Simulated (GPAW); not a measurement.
Crystal: PtSe2 (Sudovikovite).

```xyz
3
Lattice="3.7240 0.0000 0.0000 -1.8620 3.2251 0.0000 0.0000 0.0000 5.0620" Properties=species:S:1:pos:R:3 pbc="T T T"
Pt    0.0000    0.0000    0.0000
Se    1.8620    1.0750    3.7965
Se    0.0000    2.1501    1.2655
```

```yaml
Program: GPAW 26.7.0
Task: relaxation of cell and atoms
Functional: PBEsol
Dispersion: D4
Potentials_or_basis: PAW data sets generated in the run's folder for this functional
Cutoff: 600 eV
Basis: pw
k_mesh: 7 × 7 × 5
Occupations: fermi-dirac, width 0.05 eV
Spin: no spin polarisation
```

At the start: pressure -0.0 GPa; volume 20.27 Å³/atom.

**Question.** How do energy, volume and symmetry change on relaxing?

**Answer.** Over 12 steps the energy falls by 19.7 meV/atom and the volume is 19.11 Å³/atom (-5.7 %); space group P-3m1 (No. 164, to 0.05 Å).

Step by step:
```tsv
step	energy change (eV)	largest force (eV/Å)	pressure (GPa)	volume (Å³)
1	0.0000	0.3858	-0.02	60.80
2	-0.0043	0.3223	-0.41	60.79
3	-0.0205	0.0353	-2.25	60.49
4	-0.0255	0.1102	-2.35	60.14
5	-0.0393	0.2576	-1.47	58.52
6	-0.0444	0.1948	-0.42	57.89
7	-0.0484	0.0335	0.83	57.48
8	-0.0501	0.0127	1.07	57.39
9	-0.0558	0.1001	1.23	57.16
10	-0.0585	0.0779	0.70	57.16
11	-0.0591	0.0256	0.17	57.27
12	-0.0592	0.0032	0.01	57.32
```

Final structure:
```
Pt Se
1.0
     3.74518   -0.00001   -0.00001
    -1.87260    3.24342    0.00001
    -0.00002    0.00001    4.71847
Pt Se
1 2
Direct
  0.00000 0.00000 0.00000
  0.66666 0.33334 0.73154
  0.33334 0.66666 0.26846
```

Caveat: the real-space grid changes only in steps as the cell moves; pairwise dispersion overbinds metals, which lowers pressure and volume.

A run of the PBEsol+D4 cell relaxation behind this (3 atoms in its input) took 12 min of wall time on one thread of AMD EPYC 7R43 (Zen 3). The host was shared with other jobs, which can slow a run.
